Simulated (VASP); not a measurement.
Set up this calculation in VASP 6.6.1, as the native input.

| Item | Value |
| --- | --- |
| Task | single point |
| Functional | r2SCAN |
| Potentials or basis | VASP PAW PBE potentials, release 64 (B, As) |
| Cutoff | 520 eV |
| k mesh | 12 × 12 × 12 |
| Occupations | gaussian, width 0.05 eV |
| Spin | no spin polarisation |
| Dipole correction | no |
| Further INCAR settings | ALGO = Normal; EDIFF = 1e-06; NBANDS = 11 |

BAs:

```
CELL_PARAMETERS angstrom
-1.00311 2.00621 2.00621
2.00621 -1.00311 2.00621
2.00621 2.00621 -1.00311
ATOMIC_POSITIONS crystal
B 0.00000 0.00000 0.00000
As 0.75000 0.75000 0.75000
```

Measurements of this composition are mostly on another form, of space group No. 216.

One way to write it, as run:

POSCAR

```
BAs
1.0
   -1.0031071426      2.0062142851      2.0062142851
    2.0062142851     -1.0031071426      2.0062142851
    2.0062142851      2.0062142851     -1.0031071426
B As
1 1
Direct
    0.0000000000      0.0000000000      0.0000000000
    0.7500000000      0.7500000000      0.7500000000
```

INCAR.step1

```
SYSTEM = BAs
PREC = Accurate ; ENCUT = 520
ISMEAR = 0 ; SIGMA = 0.05
LREAL = .FALSE. ; LASPH = .TRUE.
NELM = 100 ; NBANDS = 11
GGA = PE ; ALGO = Normal
EDIFF = 1E-4 ; LWAVE = .TRUE.
LCHARG = .FALSE.
```

INCAR.step2

```
SYSTEM = BAs
PREC = Accurate ; ENCUT = 520
EDIFF = 1E-6 ; ISMEAR = 0
SIGMA = 0.05 ; LREAL = .FALSE.
LASPH = .TRUE. ; NELM = 100
ALGO = Normal ; ISIF = 2
LWAVE = .FALSE. ; LCHARG = .FALSE.
METAGGA = R2SCAN ; LMIXTAU = .TRUE.
NBANDS = 11 ; ISTART = 1
```

KPOINTS

```
regular mesh
0
G
  12 12 12
  0 0 0
```

Potentials or basis: VASP PAW PBE potentials, release 64 (B, As).

The run is started by

```bash
$ cat potpaw_PBE.64/B/POTCAR potpaw_PBE.64/As/POTCAR > POTCAR
$ cp INCAR.step1 INCAR
$ mpirun -np 1 vasp_std > vasp.out
$ cp INCAR.step2 INCAR
$ mpirun -np 1 vasp_std > vasp.out
```

Results of the run:

The pressure is 135.0 GPa. The largest force is 50.039 eV/Å and the band gap on the k mesh is none (metal or under the smearing width).

Caveat: the pressure on the cell as given is tens of GPa; the PAW data sets were made with another functional, which shifts forces and pressure a little.

It took 45 s on 1 thread of Intel(R) Xeon(R) 6975P-C (Granite Rapids), on a shared host, peak memory 0.18 GiB.
